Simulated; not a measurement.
**BAs: the cell at several levels of theory**

One table from this session's results is given with a row withheld; the runs are named, their logs left out.

The runs shown are made with an electronic-structure code. PAW datasets, plane waves, zero pressure. (Simulation; spin polarisation is off.)

**Starting point**

The symmetry is P6_3mc (No. 186, hexagonal); conventional cell a = 3.391 Å, c = 5.610 Å, 13.96 Å³ an atom. Near B stand 4 As at 2.08–2.10 Å; near As stand 4 B at 2.08–2.10 Å.

Coordinates:

```cif
data_structure
_symmetry_space_group_name_H-M 'P6_3mc'
_symmetry_Int_Tables_number 186
_cell_length_a 3.3909
_cell_length_b 3.3909
_cell_length_c 5.6095
_cell_angle_alpha 90.000
_cell_angle_beta 90.000
_cell_angle_gamma 120.000
_cell_volume 55.86
loop_
_atom_site_label
_atom_site_type_symbol
_atom_site_symmetry_multiplicity
_atom_site_Wyckoff_symbol
_atom_site_fract_x
_atom_site_fract_y
_atom_site_fract_z
_atom_site_occupancy
B1 B 2 b 0.33333 0.66667 0.37468 1
As1 As 2 b 0.33333 0.66667 0.00032 1
```

The first run:

Input file input.yaml:

```yaml
crystal:
  lattice:
    - [3.3909340058, 0.0, 0.0]
    - [-1.6954670029, 2.9366349916, 0.0]
    - [0.0, 0.0, 5.609546]
  atoms:
    - { symbol: B, position: [0.33333333, 0.66666667, 0.374676] }
    - { symbol: B, position: [0.66666667, 0.33333333, 0.874676] }
    - { symbol: As, position: [0.33333333, 0.66666667, 0.000323] }
    - { symbol: As, position: [0.66666667, 0.33333333, 0.500323] }
kpoints:
  mp_grid: { grid: [12, 12, 4] }
hamiltonian:
  xc: pbe
scf:
  occupations: { method: fermi_dirac, width: 0.02 }
relax:
  f_tol: 0.005
  cell: {}
```

Started as:

```bash
dft run input.yaml --threads 2 --pin off --max-ram 2211MiB --backend cpu --events-out ev --progress --plain --runs-dir out
```

Among the steps run: Relaxation with PBE; r2SCAN: cell and atoms; Relaxation with PBEsol; Relaxing with LDA; Relaxation with HSE06.

One of the session's tables, all rows but one given; the rest of the session is left out.

```
 level  a (Å)  c (Å)  volume (Å³/atom)
   PBE  3.384  5.600            13.886
r2SCAN  3.365  5.575            13.672
PBEsol      ?      ?                 ?
   LDA  3.329  5.514            13.232
 HSE06  3.359  5.555            13.571
```

**Question.** Estimate the row for PBEsol.

The run gave: a (Å): 3.355; c (Å): 5.553; volume (Å³/atom): 13.530. In the column «a (Å)» it lies between LDA (3.329) and HSE06 (3.359).

What this shows: The first relaxation changed the volume by -0.6 % from the start. The volume runs from LDA (least) to PBE (most), a spread of 4.9 %, or 1.6 % in length if all axes shared it alike. The meshes differ: PBE 12×12×4, r2SCAN 12×12×4, PBEsol 12×12×4, LDA 12×12×4, HSE06 6×6×4.

Wall-clock times with 4 atoms in the input: PBE relaxation, 8.6 s; LDA relaxation, 11 s; PBEsol relaxation, 12 s; r2SCAN relaxation, 22 s; HSE06 relaxation, 1.7 min. They ran on 2 threads of AMD EPYC 7R43 (Zen 3). This isn't a like-for-like benchmark. The hosts were shared with other jobs. The program was a development build.
